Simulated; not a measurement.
## GdSe (Fm-3m): the volume from the results

The reference geometry is a structure as deposited in COD; nothing is relaxed.

Functional, mesh and filling: PBE, 10×10×10 k mesh, Fermi–Dirac smearing of 0.03 eV. PAW means the program on its default frozen-core files. Site moments are integrated in spheres about the atoms.

The run was typed so:

```yaml
crystal:
  lattice:
    - [0.0, 2.8855, 2.8855]
    - [2.8855, 0.0, 2.8855]
    - [2.8855, 2.8855, 0.0]
  atoms:
    - { symbol: Gd, position: [0.0, 0.0, 0.0], spin: 7.0 }
    - { symbol: Se, position: [0.5, 0.5, 0.5] }
magnetization:
  spin_polarized: true
kpoints:
  mp_grid: { grid: [10, 10, 10] }
scf:
  occupations: { method: fermi_dirac, width: 0.03 }
hamiltonian:
  xc: pbe
  pseudopotentials: { kind: paw }
output:
  forces: true
  stress: true
  eigenvalues: true
  populations: true
```

Command: `dft run input.yaml --threads 1 --pin off --max-ram 3072MiB --backend cpu --events-out ev --progress --plain --runs-dir out`

The cell is scaled evenly, and every run starts from the same moments. Some of the runs:

```
V/V₀  cell moment (μB)  largest site moment (μB)  F − F(V₀) (meV/atom)  pressure (GPa)
0.86              6.76                      6.74                   229            20.6
 1.1              6.74                      6.74                     3            -3.1
1.25              6.76                      6.73                   136            -8.0
```

**Question.** Another run of the series gave cell moment (μB) = 6.75, largest site moment (μB) = 6.75, F − F(V₀) (meV/atom) = 30, pressure (GPa) = 7.0. At which V/V₀ was it made?
A. 0.74
B. 0.66
C. 0.8
D. 1.04
E. 0.92
F. 0.96

**Answer.** F. V/V₀ = 0.96.

**Question.** Another run of the series gave cell moment (μB) = 6.75, largest site moment (μB) = 6.75, F − F(V₀) (meV/atom) = 86, pressure (GPa) = 11.6. At which V/V₀ was it made?
A. 0.74
B. 0.96
C. 1.04
D. 0.92
E. 0.8
F. 0.66

**Answer.** D. V/V₀ = 0.92.

The whole series:

```tsv
V/V₀	cell moment (μB)	largest site moment (μB)	F − F(V₀) (meV/atom)	pressure (GPa)
0.66	6.75	6.66	1648	86.3
0.74	6.77	6.72	841	50.9
0.8	6.76	6.73	468	33.2
0.86	6.76	6.74	229	20.6
0.92	6.75	6.75	86	11.6
0.96	6.75	6.75	30	7.0
1	6.75	6.75	0	3.3
1.04	6.75	6.75	-10	0.3
1.1	6.74	6.74	3	-3.1
1.25	6.76	6.73	136	-8.0
```

Without U a semilocal functional puts the f levels too near the Fermi level, which can change moments and the order of magnetic states; site and cell moments are spin moments. Under strong compression frozen cores are worth checking against an all-electron run. Spin–orbit coupling is left out although heavy atoms are present. With open f shells a run can end in a state that isn't the lowest. The magnetic state is the one that this cell and start allow. It needn't be the compound's measured order, which may need a larger cell or be absent.

Cost: 10 timed runs behind this (inputs of 2 atoms) took 4.2 to 6.9 s of wall time each (median 5.4 s), on one thread of Intel Xeon 6975P-C (Granite Rapids). The hosts were shared, so the times are rough. The program was a development build.
